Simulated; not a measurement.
(100) slab cut from the bulk of Si, 15 Å of vacuum:

```
CELL_PARAMETERS angstrom
3.86771 0.00000 0.00000
0.00000 3.86771 0.00000
0.00000 0.00000 25.93952
ATOMIC_POSITIONS crystal
Si 0.00000 0.00000 0.28913
Si 0.50000 0.00000 0.34185
Si 0.50000 0.50000 0.39457
Si 0.00000 0.50000 0.44728
Si 0.00000 0.00000 0.50000
Si 0.50000 0.00000 0.55272
Si 0.50000 0.50000 0.60543
Si 0.00000 0.50000 0.65815
Si 0.00000 0.00000 0.71087
```

All numbers below come from DFT PBE, scalar-relativistic, plane waves, PAW. Cutoff 420 eV; k points 7×7×1 on the computed 9-atom cell (Γ-centred); Gaussian smearing, width 0.05 eV; no spin polarisation. The cell repeats along c with a dipole correction in the vacuum.

This base run converges in 8 iterations with a largest force of 0.096 eV/Å and a work function of 5.45 eV on the top face.

One setting at a time is then changed, some of them on purpose to poor values; changes count from the base run, energies are extrapolated to zero smearing, γ keeps the base's bulk energy, atoms stay where they are, and risky runs are capped at 50 to 100 iterations.

Q: What happens with the slab thickened to 11 atoms (same faces, atoms at the bulk's places)?

A: It converges in 8 iterations; ΔE (meV/atom) -81.6, Δγ (J/m²) -0.001, Δφ top (eV) -0.01, largest force (eV/Å) 0.102.

Q: What happens with occupations gaussian 1.5 eV?

A: It converges in 7 iterations; ΔE (meV/atom) -15.1, Δγ (J/m²) -0.073, Δφ top (eV) -0.37, largest force (eV/Å) 0.056, largest change of a force (eV/Å) 0.147.

Q: What happens with occupations fermi-dirac 0.025 eV?

A: It converges in 8 iterations; ΔE (meV/atom) 0.0, Δγ (J/m²) 0.000, Δφ top (eV) 0.00, largest force (eV/Å) 0.096, largest change of a force (eV/Å) 0.003.

Q: What happens with the slab thinned to 3 atoms (same faces, atoms at the bulk's places)?

A: It converges in 7 iterations; ΔE (meV/atom) +684.1, Δγ (J/m²) -0.339, Δφ top (eV) -0.22, largest force (eV/Å) 0.294.

Q: What happens with occupations methfessel-paxton 0.2 eV?

A: It converges in 8 iterations; ΔE (meV/atom) 0.0, Δγ (J/m²) 0.000, Δφ top (eV) -0.03, largest force (eV/Å) 0.113, largest change of a force (eV/Å) 0.025.

Cost: 9 runs of about 5.4 core-minutes in all, on Intel Xeon Processor @ 2.50GHz (Skylake/Cascade Lake) (shared hosts).